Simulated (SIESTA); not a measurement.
The system is NiS.

```
Ni S
1.0
     3.42500    0.00000    0.00000
    -1.71250    2.96614    0.00000
     0.00000    0.00000    5.34000
Ni S
2 2
Direct
  0.00000 0.00000 0.50000
  0.00000 0.00000 0.00000
  0.66667 0.33333 0.75000
  0.33333 0.66667 0.25000
```

```yaml
Program: SIESTA 5.4.2
Task: single point
Functional: PBEsol
Potentials_or_basis: PseudoDojo 0.4 standard (PBEsol files)
Basis: DZP (energy shift 0.003 Ry; two zetas on semicore shells)
Grid_cutoff: 800 Ry
Energy_shift: 0.003 Ry
k_mesh: 9 × 9 × 5
Occupations: fermi-dirac, width 0.05 eV
Spin: collinear spin, ferromagnetic start
Starting_moments: "[1.0, 1.0, 0.0, 0.0] μB"
```

On this cell: pressure -8.4 GPa; largest force under 0.003 eV/Å; net moment 0.00 μB per cell; band gap on the k mesh none (metal or under the smearing width).

The same run follows on a disturbed copy (atoms moved at random, drawn with an rms of 0.05 Å):

```
CELL_PARAMETERS angstrom
3.42500 0.00000 0.00000
-1.71250 2.96614 0.00000
0.00000 0.00000 5.34000
ATOMIC_POSITIONS crystal
Ni 0.99100 0.98771 0.49404
Ni 0.99879 0.00227 0.99957
S 0.64771 0.32092 0.75287
S 0.33334 0.67724 0.24887
```

Q: What changes?

A: The energy (extrapolated to zero smearing) moves by +3.8 meV/atom; pressure -8.3 GPa; largest force 0.270 eV/Å; net moment 0.00 μB per cell; band gap on the k mesh none (metal or under the smearing width).

Forces on the atoms (eV/Å):
```
Ni  -0.066  0.087  0.206
Ni  -0.094 -0.008 -0.078
S    0.155  0.169 -0.143
S    0.005 -0.247  0.014
```

Stress tensor (GPa, compression positive):
```
 -6.58   0.02  -0.15
  0.02  -6.86  -0.03
 -0.15  -0.03 -11.41
```

Caveats: short orbitals over semicore shells can move pressures by several GPa; the basis of atomic orbitals isn't converged, which shifts pressures, moduli and gaps.

Run times: of two timed runs behind this (PBEsol single point; inputs of 4 atoms), the shorter needed 4.5 min of wall time and the longer 5 min, on one thread of AMD EPYC 7R43 (Zen 3). Launch command of the longer: `siesta NiS.fdf > NiS.out 2>&1`. The hosts were shared with other jobs.
